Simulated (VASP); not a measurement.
# LaZn: single point with PBEsol

Crystal: LaZn.

```
La Zn
1.0
     3.75000    0.00000    0.00000
     0.00000    3.75000    0.00000
     0.00000    0.00000    3.75000
La Zn
1 1
Direct
  0.50000 0.50000 0.50000
  0.00000 0.00000 0.00000
```

```yaml
Program: VASP 6.6.1
Task: single point
Functional: PBEsol
Potentials_or_basis: VASP PAW PBE potentials, release 64 (La, Zn)
Cutoff: 520 eV
k_mesh: 9 × 9 × 9
Occupations: fermi-dirac, width 0.05 eV
Spin: no spin polarisation
Dipole_correction: no
Further_INCAR_settings: ALGO = Normal; EDIFF = 1e-06; NBANDS = 18
```

The pressure is -2.2 GPa and the band gap on the k mesh is none (metal or under the smearing width).

Levels at points of the mesh, in eV from the Fermi level:
| k point | band 9 | band 10 | band 11 | band 12 | band 13 | band 14 | band 15 | band 16 |
| --- | --- | --- | --- | --- | --- | --- | --- | --- |
| (0.00, 0.00, 0.00) | -6.88 | -6.06 | -0.41 | -0.41 | 1.80 | 1.80 | 1.80 | 1.96 |

It took 20 s on 1 thread of Intel(R) Xeon(R) Platinum 8559C (Emerald Rapids), with other jobs on the host, peak memory 0.18 GiB.

Caveat: the PAW data sets were made with another functional, which shifts forces and pressure a little. Spin-orbit coupling is left out, which matters for the levels of La.
